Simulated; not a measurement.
A plane-wave DFT run (scalar-relativistic PAW potentials unless the input names others): input and command.

```yaml
crystal:
  lattice:
    - [1.8234800148, 1.0527866774, 9.5974190262]
    - [-1.8234800148, 1.0527866774, 9.5974190262]
    - [0.0, -2.1055733548, 9.5974190262]
  atoms:
    - { symbol: Li, position: [0.5, 0.5, 0.5] }
    - { symbol: Li, position: [0.9335175548, 0.9335175548, 0.9335175548] }
    - { symbol: Li, position: [0.0664824452, 0.0664824452, 0.0664824452] }
    - { symbol: Li, position: [0.6741540142, 0.6741540142, 0.6741540142] }
    - { symbol: Li, position: [0.3258459858, 0.3258459858, 0.3258459858] }
    - { symbol: "N", position: [0.0, 0.0, 0.0] }
    - { symbol: Cl, position: [0.2183386476, 0.2183386476, 0.2183386476] }
    - { symbol: Cl, position: [0.7816613524, 0.7816613524, 0.7816613524] }
basis:
  ecutwfc: 420
kpoints:
  mp_grid: { grid: [12, 12, 12] }
hamiltonian:
  XC: pbe
scf:
  occupations: { method: gaussian, width: 0.02 }
  max_iter: 50
output:
  forces: true
  eigenvalues: true
  stress: true
```

```bash
dft run input.yaml --threads 1 --pin off --max-ram 2560MiB --backend cpu --events-out ev --progress --plain --runs-dir out
```

**Question.** What will the program do with this input?

**Answer.** The program refuses it, because of a misspelt key (the key hamiltonian.xc typed as XC). With the key spelt rightly it is accepted.

Abridged log:
```
Error: YAML parse error: error: line 20 column 3: unknown field `XC`, expected one of xc, dispersion, noncollinear_xc, pseudopotentials, hubbard, deformation_potential_offset, integrals
  --> <input>:20:3
   |
18 |   mp_grid: { grid: [12, 12, 12] }
19 | hamiltonian:
20 |   XC: pbe
   |   ^ unknown field `XC`, expected one of xc, dispersion, noncollinear_xc, pseudopotentials, hubbard, deformation_potential_offset, integrals
21 | scf:
22 |   occupations: { method: gaussian, width: 0.02 }
   |
```